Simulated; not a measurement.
This script makes an equation of state with a fit of YOF, space group R-3m with the Python package of the program (0.2.0).

The script, `yof.py`:
```python
# -*- coding: utf-8 -*-
"""Energy against volume for YOF, with a fit."""

import dft as az
import numpy as np
from scipy.optimize import curve_fit

VECTORS = np.array([
    [1.8985, 1.096099, 6.296667],
    [-1.8985, 1.096099, 6.296667],
    [0.0, -2.192199, 6.296667],
])
SITES = [
    ("Y", (0.2412, 0.2412, 0.2412)),
    ("Y", (0.7588, 0.7588, 0.7588)),
    ("O", (0.117, 0.117, 0.117)),
    ("O", (0.883, 0.883, 0.883)),
    ("F", (0.372, 0.372, 0.372)),
    ("F", (0.628, 0.628, 0.628)),
]


def build(cell):
    crystal = az.Crystal(lattice=az.Lattice.of(cell))
    for symbol, position in SITES:
        crystal = crystal.atom(symbol, position)
    return crystal

def vinet(v, e0, v0, b0, b1):
    eta = (v / v0) ** (1 / 3)
    return e0 + 2 * b0 * v0 / (b1 - 1) ** 2 * (2 - (5 + 3 * b1 * (eta - 1) - 3 * eta) * np.exp(-1.5 * (b1 - 1) * (eta - 1)))


def main():
    # scale the volume, keep shape and fractions
    volumes, energies, pressures = [], [], []
    for scale in np.linspace(0.88, 1.12, 7):
        cell = VECTORS * scale ** (1 / 3)
        base = build(cell).calculation()
        base = base.functional("PBEsol")
        base = base.basis(38 * az.Ry)
        base = base.occupations("fixed")
        base = base.kpoints(6, 6, 6)
        base = base.stress()
        data = base.run(threads=1, pin="off").report
        volumes.append(abs(np.linalg.det(cell)) / len(SITES))
        energies.append(data["free_energy_ev"] / len(SITES))
        pressures.append(np.trace(data["stress_gpa"]) / 3)
        print(f"V = {volumes[-1]:8.4f} A^3/atom  F = {energies[-1]:.5f} eV/atom  P = {pressures[-1]:8.3f} GPa")

    guess = (min(energies), volumes[int(np.argmin(energies))], 0.5, 4.5)
    (e0, v0, b0, b1), _ = curve_fit(vinet, np.array(volumes), np.array(energies), p0=guess, maxfev=20000)
    print(f"Vinet fit: V0 = {v0:.4f} A^3/atom, B0 = {160.21766 * b0:.1f} GPa, B1 = {b1:.2f}")
    print("largest residual", round(1000 * float(np.abs(vinet(np.array(volumes), e0, v0, b0, b1) - energies).max()), 3), "meV/atom")


if __name__ == "__main__":
    main()
```

Its results, one of them left out:

| V (Å³/atom) | F less the lowest row shown (meV/atom) |
| --- | --- |
| 11.531 | 83.69 |
| 12.055 | 29.00 |
| 12.579 | 2.97 |
| 13.103 | 0.00 |
| 13.627 | 15.60 |
| 14.151 | 46.19 |
| 14.675 | ? |

What is the missing energy at 14.675 Å³ an atom?

A third-order Birch-Murnaghan fit, E = E0 + (9 V0 B0 / 16) [(t - 1)³ B' + (t - 1)² (6 - 4t)] with t = (V0/V)^(2/3), through the 6 rows shown gives V0 = 12.913 Å³, B0 = 150.6 GPa, B' = 4.31 and E0 = -1.28 meV. At V = 14.675 Å³, t = 0.91824, and the fit extrapolates to 88.87 meV. The run gave 88.84 meV, a miss of 0.03 meV.

Spin is left out of this run. Shape and fractional positions are held along the curve, so the bulk modulus is an upper value where they are free to relax. Pressure is positive in compression. The structure is a deposited one; some such entries were measured under pressure or heat, so a shift against it needn't be the functional's error alone. The whole script took 33 s on 1 thread of Arm Neoverse V1 (shared host), peak memory 0.51 GiB.
